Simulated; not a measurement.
AlAs, space group Fm-3m: an equation of state with a fit, run with an electronic-structure code through its Python package.

`eos_alas.py`:
```python
"""Energy against volume for AlAs, with a fit."""

import dft as az
import numpy as np

VECTORS = np.array([
    [0.0, 2.648456, 2.648456],
    [2.648456, 0.0, 2.648456],
    [2.648456, 2.648456, 0.0],
])
SITES = [
    ("Al", (0.5, 0.5, 0.5)),
    ("As", (0.0, 0.0, 0.0)),
]


def crystal_on(cell):
    crystal = az.Crystal(lattice=az.Lattice.of(cell))
    for symbol, position in SITES:
        crystal = crystal.atom(symbol, position)
    return crystal


def main() -> None:
    # uniform scaling of the cell
    volumes, energies, pressures = [], [], []
    for scale in np.linspace(0.94, 1.06, 7):
        cell = VECTORS * scale ** (1 / 3)
        model = (
            crystal_on(cell).calculation()
            .occupations("cold", width=20 * az.meV)
            .pseudopotentials("paw")
            .basis(34 * az.Ry)
            .scf(tolerance=1e-09)
            .functional("PBEsol")
            .kpoints(6, 6, 6)
            .stress()
        )
        report = model.run().report
        volumes.append(abs(np.linalg.det(cell)) / len(SITES))
        energies.append(report["free_energy_ev"] / len(SITES))
        pressures.append(np.trace(report["stress_gpa"]) / 3)
        print(f"V = {volumes[-1]:8.4f} A^3/atom  F = {energies[-1]:.5f} eV/atom  P = {pressures[-1]:8.3f} GPa")

    # third-order Birch-Murnaghan: a cubic in V^(-2/3)
    x = np.array(volumes) ** (-2 / 3)
    poly = np.polynomial.Polynomial.fit(x, energies, 3).convert()
    roots = poly.deriv().roots()
    x0 = min((r.real for r in roots if abs(r.imag) < 1e-9 and poly.deriv(2)(r.real) > 0), key=lambda r: abs(r - x.mean()))
    v0 = x0 ** -1.5
    b0 = 4 / 9 * poly.deriv(2)(x0) * v0 ** (-7 / 3) * 160.21766
    b1 = 4 + 2 / 3 * x0 * poly.deriv(3)(x0) / poly.deriv(2)(x0)
    print(f"V0 = {v0:.4f} A^3/atom, B0 = {b0:.1f} GPa, dB/dP = {b1:.2f}")


if __name__ == "__main__":
    main()
```

From its runs, with one value withheld:

| V (Å³/atom) | F less the lowest row shown (meV/atom) |
| --- | --- |
| 17.462 | 8.15 |
| 17.834 | 1.92 |
| 18.206 | 0.00 |
| 18.577 | ? |
| 18.949 | 8.12 |
| 19.320 | 17.54 |
| 19.692 | 30.01 |

What is the missing energy at 18.577 Å³ an atom?

A third-order Birch-Murnaghan fit, E = E0 + (9 V0 B0 / 16) [(t - 1)³ B' + (t - 1)² (6 - 4t)] with t = (V0/V)^(2/3), through the 6 rows shown gives V0 = 18.185 Å³, B0 = 86.0 GPa, B' = 3.08 and E0 = 0.01 meV. At V = 18.577 Å³, t = 0.98589, and the fit interpolates to 2.21 meV. The run gave 2.10 meV, a miss of 0.11 meV.

For a metal this k-point mesh is coarse: on a finer one energies can move by several to tens of meV an atom and pressures by half a GPa or more, differences at one mesh by less. The program warned that this SCF threshold is loose for forces or stresses. Pressure is positive in compression. This cell is a computed structure, which may not be the phase found in nature. Run time: 9.3 s on 1 thread of Arm Neoverse N1, on a shared host, peak memory 0.35 GiB.
